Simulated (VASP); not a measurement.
# HfS₂: optical spectrum of independent particles, by functional and spin-orbit coupling

HfS₂, P-3m1 (no. 164), 3 atoms in the cell.

| Functional | Spin-orbit coupling | ε at zero frequency, electronic | Refractive index at 1064 nm | Direct gap on the mesh (eV) |
|---|---|---|---|---|
| PBE | no | 9.30 | 3.24 | 1.98 |
| LDA | no | 10.18 | – | 1.81 |
| PBEsol | no | 9.74 | 3.34 | 1.90 |
| r2SCAN | no | 7.93 | 2.93 | 2.34 |
| TB-mBJ | no | 6.64 | 2.65 | 2.74 |
| TPSS | no | 8.92 | 3.15 | 2.05 |
| PBE | yes | 9.40 | 3.26 | 1.95 |
| TB-mBJ | yes | 6.70 | 2.66 | 2.72 |

Limits: rows 1, 2, 3, 4, 5, 6: spin-orbit coupling is left out, which can matter with atoms this heavy; the pull between electron and hole is left out; rows 1, 2, 3, 4, 6, 7: the onset follows the functional's gap, which semilocal functionals usually make too small; ε and the spectrum are means over the tensor's diagonal, which can differ by direction here.

## Input of the first row

INCAR:
```
PREC = Accurate
ENCUT = 300
ISMEAR = 0
SIGMA = 0.02
EDIFF = 1E-7
LASPH = T
KPAR = 4
LWAVE = T
LCHARG = F
LOPTICS = T
ALGO = Normal
NBANDS = 31
NEDOS = 2000
CSHIFT = 0.1
GGA = PE
```

KPOINTS:
```
k-points
0
Gamma
  10 10 6
```

POSCAR:
```
HfS2
1.0
    3.6396641800      0.0000000000      0.0000000000
   -1.8198320900      3.1520416411      0.0000000000
    0.0000000000      0.0000000000      6.0555624700
Hf S
1 2
Direct
    0.0000000000      0.0000000000      0.0000000000
    0.3333333333      0.6666666667      0.2360479500
    0.6666666667      0.3333333333      0.7639520500
```

Commands:
```
cat potpaw_PBE.64/Hf_pv/POTCAR potpaw_PBE.64/S/POTCAR > POTCAR
mpirun -np 4 vasp_std > vasp.out
```

Changes of row 7 against the first:
```
- NBANDS = 31
+ NBANDS = 62
+ LSORBIT = True
+ MAGMOM = 9*0
+ GGA_COMPAT = False
- mpirun -np 4 vasp_std > vasp.out
+ mpirun -np 4 vasp_ncl > vasp.out
```

VASP 6.6.1 took 8.1 s on 4 cores (Intel Xeon 6975P-C (Granite Rapids)), a shared host.
